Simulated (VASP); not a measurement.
# Al3Pt2: single point with PBE

Crystal: Al3Pt2.

```
Al Pt
1.0
     4.24538    0.00000    0.00000
    -2.12269    3.67661    0.00000
     0.00000    0.00000    5.22795
Al Pt
3 2
Direct
  0.00000 0.00000 0.00000
  0.33333 0.66667 0.64703
  0.66667 0.33333 0.35297
  0.33333 0.66667 0.16721
  0.66667 0.33333 0.83279
```

The cell comes from a database or a generator and needn't be the stable form of this composition.

| Quantity | Value |
| --- | --- |
| Program | VASP 6.6.1 |
| Task | single point |
| Functional | PBE |
| Potentials or basis | VASP PAW PBE potentials, release 64 (Al, Pt) |
| Cutoff | 520 eV |
| k mesh | 6 × 6 × 4 |
| Occupations | gaussian, width 0.1 eV |
| Spin | no spin polarisation |
| Dipole correction | no |
| Further INCAR settings | ALGO = Normal; EDIFF = 1e-06; NBANDS = 22 |

- Pressure: -0.2 GPa
- Largest force: 0.008 eV/Å
- Band gap on the k mesh: none (metal or under the smearing width)

Forces in eV/Å, atoms in the order of the input:
```
Al   0.000  0.000  0.000
Al   0.000  0.000  0.006
Al   0.000  0.000 -0.006
Pt   0.000  0.000 -0.008
Pt   0.000  0.000  0.008
```

Stress tensor (GPa, compression positive):
```
-0.21  0.00  0.00
 0.00 -0.21  0.00
 0.00  0.00 -0.32
```

Levels at points of the mesh, in eV from the Fermi level:
| k point | band 13 | band 14 | band 15 | band 16 | band 17 | band 18 |
| --- | --- | --- | --- | --- | --- | --- |
| (0.00, 0.00, 0.00) | -2.30 | 1.25 | 1.25 | 2.74 | 3.72 | 3.72 |
| (0.50, 0.00, 0.00) | -2.39 | -2.36 | -1.99 | 1.24 | 2.12 | 2.81 |
| (0.00, 0.00, 0.50) | 1.73 | 2.19 | 2.19 | 2.81 | 2.83 | 2.83 |
| (0.50, 0.00, 0.50) | -3.15 | -1.91 | -0.55 | 1.79 | 2.30 | 3.27 |

Run time: 24 s on 1 thread of Intel(R) Xeon(R) Platinum 8488C (Sapphire Rapids) (shared host), peak memory 0.2 GiB.

Spin-orbit coupling is left out, which matters for the levels of Pt.
